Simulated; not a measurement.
AgO:

```
Ag O
1.0
     0.00000    2.40800    2.40800
     2.40800    0.00000    2.40800
     2.40800    2.40800    0.00000
Ag O
1 1
Cartesian
  0.0000 0.0000 0.0000
  3.6120 3.6120 3.6120
```

Program: an electronic-structure code. Alike in all runs: task single point; potentials or basis built-in PAW; no spin polarisation; cell as given; k mesh 6 × 6 × 6; cutoff (eV) 500; smearing fermi-dirac 0.05 eV; the mesh is coarse, so values aren't converged.

Problem. Order these runs on this cell by their pressure, lowest first.
A. level r2SCAN0; share of exact exchange 0.25
B. level r2SCAN0 form with a typed share of exact exchange; share of exact exchange 0
C. level r2SCAN0 form with a typed share of exact exchange; share of exact exchange 0.5

Solution. C (9.2 GPa), A (11.5 GPa), B (14.1 GPa).

Caveats: all runs use coarse meshes; an odd number of electrons without spin polarisation forces a metal; a magnetic or distorted state may lie lower; the PAW data sets come from PBE, with cores solved anew for the run's functional, which leaves a small shift of forces and pressure; the thresholds are loose for stress (some runs).

Time and hardware: 3 timed runs behind this (inputs of 2 atoms) took 1.9 to 24 s of wall time each, on 2 threads of Intel Xeon Platinum 8259CL (Skylake/Cascade Lake). For example: r2SCAN0 single point, 22 s. The hosts were shared, so the times are rough. The program was a development build.
